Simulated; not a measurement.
**Band structure of CaIn**

```
Ca In
1.0
     3.84337    0.00000    0.00000
     0.00000    3.84337    0.00000
     0.00000    0.00000    3.84337
Ca In
1 1
Direct
  0.00000 0.00000 0.00000
  0.50000 0.50000 0.50000
```

Atom numbers follow the list: Ca1, In2.

The cell is the one relaxed in the Materials Project (mp-20263), not relaxed further here; entries there can be hypothetical.

No spin–orbit coupling, which matters for the heavy atoms here.

The calculation used an electronic-structure code, DFT, LDA, all-electron LAPW, scalar-relativistic.

Numerical set-up: a Γ-centred 9×9×9 k mesh, Fermi–Dirac smearing of 0.05 eV, basis error target 1 meV/atom, no spin polarisation.

Points in fractions of the reciprocal vectors of this cell: Γ (0, 0, 0), X (0, 0.5, 0), M (0.5, 0.5, 0), R (0.5, 0.5, 0.5). The path joins them by straight lines in the order Γ–X–M–Γ–R–X–R–M; legs that retrace an earlier one aren't tabulated. Energies are in eV from the Fermi level.

(1) Is there a gap?

(2) List the levels between -5 and 2.5 eV at the symmetry points.

## Answers

(1) none: with an odd electron count and no spin polarisation the bands can't all be full, a metal in this set-up (spin order or a larger cell could open a gap).

(2) 
Γ: 1.15 (×2)
X: -3.34, 1.62, 1.66 (×2)
M: -4.68, -1.33 (×2), 0.64
R: -2.66, -1.39 (×3)

Timing: the run behind this (2 atoms in its input) needed 11 s of wall time on one thread (processor not recorded). The program was a development build.
